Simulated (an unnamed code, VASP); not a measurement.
## Ti2C: VASP beside the unnamed code

```
Ti C
1.0
     1.54070    0.88952    4.81377
    -1.54070    0.88952    4.81377
     0.00000   -1.77905    4.81377
Ti C
2 1
Direct
  0.75450 0.75450 0.75450
  0.24550 0.24550 0.24550
  0.50000 0.50000 0.50000
```

The cell comes from a database or a generator and needn't be the stable form of this composition.

Alike in both runs: task relaxation of cell and atoms; functional PBEsol; k mesh 10 × 10 × 10; occupations fermi-dirac, width 0.05 eV; no spin polarisation; Hubbard terms Ti d U = 2 eV.

|  | VASP | unnamed code |
| --- | --- | --- |
| version | VASP 6.6.1 | unnamed code |
| potentials or method | VASP PAW PBE potentials, release 64 (Ti_sv, C) | unnamed-code PAW |
| plane-wave cutoff (eV) | 600 | 420 |
| valence electrons in the cell | 28 | 28 |

VASP gave:

```
gap on the k mesh at the Fermi level, each at its own relaxed structure (eV) : none
relaxed volume (Å³/atom)                                                     : 13.17
relaxed cell length with the largest relative difference (Å)                 : 5.132
energy change over the relaxation (meV/atom)                                 : 0
```

Task: Which values does the unnamed code return?

Result: gap on the k mesh at the Fermi level, each at its own relaxed structure (eV): none; relaxed volume (Å³/atom): 13.03; relaxed cell length with the largest relative difference (Å): 5.124; energy change over the relaxation (meV/atom): -1.

The programs project onto different local orbitals, so the same U acts differently. A gap of «none» marks a metal or a gap that the smearing closes.

Caveats: U without spin polarisation on a metal has little footing; the U is typed as a test and isn't derived for this compound; the PAW data sets were made with another functional, which shifts forces and pressure a little (VASP); the plane-wave basis is chosen anew once the cell has moved, so the energies of steps on either side of that aren't comparable (unnamed code); the PAW data sets come from PBE, with cores solved anew for the run's functional, which leaves a small shift of forces and pressure (unnamed code).

Time and hardware:

- unnamed code: 18 s of wall time on 2 threads of an Arm Neoverse V2, started by `dft run input.yaml --threads 2 --pin off --max-ram 5632MiB --backend cpu --events-out ev --progress --plain --runs-dir out`.

Each time is that of a single run on a host shared with other jobs, which can slow it. The unnamed code's time covers its whole relaxation, of 6 steps. The unnamed code was a development build.
